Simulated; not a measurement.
Here is an unrelaxed guess for Nb4C3.

```cif
data_structure
_symmetry_space_group_name_H-M 'P 1'
_symmetry_Int_Tables_number 1
_cell_length_a 5.2795
_cell_length_b 5.2795
_cell_length_c 5.2795
_cell_angle_alpha 110.665
_cell_angle_beta 110.665
_cell_angle_gamma 107.109
_cell_volume 113.14
loop_
_atom_site_label
_atom_site_type_symbol
_atom_site_fract_x
_atom_site_fract_y
_atom_site_fract_z
_atom_site_occupancy
Nb1 Nb 0.50000 0.50000 0.50000 1
Nb2 Nb 0.00000 0.00000 0.50000 1
Nb3 Nb 0.50000 0.00000 0.00000 1
Nb4 Nb 0.00000 0.50000 0.00000 1
C1 C 0.50000 0.50000 0.00000 1
C2 C 0.50000 0.00000 0.50000 1
C3 C 0.00000 0.50000 0.50000 1
```

All numbers below come from DFT PBE, scalar-relativistic, plane waves, PAW. Settings: cutoff 420 eV, Γ-centred mesh 4×4×4 on the computed 7-atom cell, Gaussian smearing of 0.10 eV; no spin polarisation.

Energies over the elements count from the elements' standard structures at the same level, with no fitted energy shifts.

Task: How far from equilibrium is it?

Result: The pressure is -37.8 GPa (the mean over three directions, positive in compression), the largest force is 0.00 eV/Å (symmetry fixes the atoms), and the energy is +0.95 eV/atom against the elements. The shortest distance is 2.64 Å.

Task: How much does it gain on relaxing, and where does it end?

Result: Relaxing gains about 0.61 eV/atom (the start's value is from the coarse mesh, so the gain is rough) in 10 ionic steps and ends at +0.34 eV/atom on the finer mesh. The symmetry goes from I4/mmm (No. 139) to Im-3m (No. 229). The volume per atom shrinks by 24.4 %, from 16.2 to 12.2 Å³. The shortest distance goes from 2.64 Å (Nb–C) to 2.40 Å (Nb–C). Conventional cell: a = 5.551 Å. Around Nb lie 6 C at 2.40 Å and 6 Nb at 2.78 Å; around C lie 8 Nb at 2.40 Å and 4 C at 2.78 Å.

The last run used a 10×10×10 mesh for its 7-atom cell and Gaussian smearing of 0.10 eV. The reference form of C is held partly by dispersion forces, which this level lacks. The relaxation can't lower the symmetry of the start. Symmetry constrained the relaxation, so the result can be a saddle point. Another cell of Nb4C3 relaxed alike, in R-3m (a Materials Project cell), lies 0.89 eV/atom lower, so this cell isn't the stable form at this level.

Wall-clock times with 7 atoms in the input, where recorded: PBE single point (2 runs), 3 to 5.3 s each; PBE cell relaxation (3 runs), 18 s to 2.9 min each. They ran on one thread of AMD EPYC 7R43 (Zen 3). Launch command: `dft run input.yaml --threads 1 --pin off --max-ram 2560MiB --backend cpu --events-out ev --progress --plain --runs-dir out`. The times give a sense of scale, and aren't a controlled comparison. The hosts were shared with other jobs. The program was a development build.
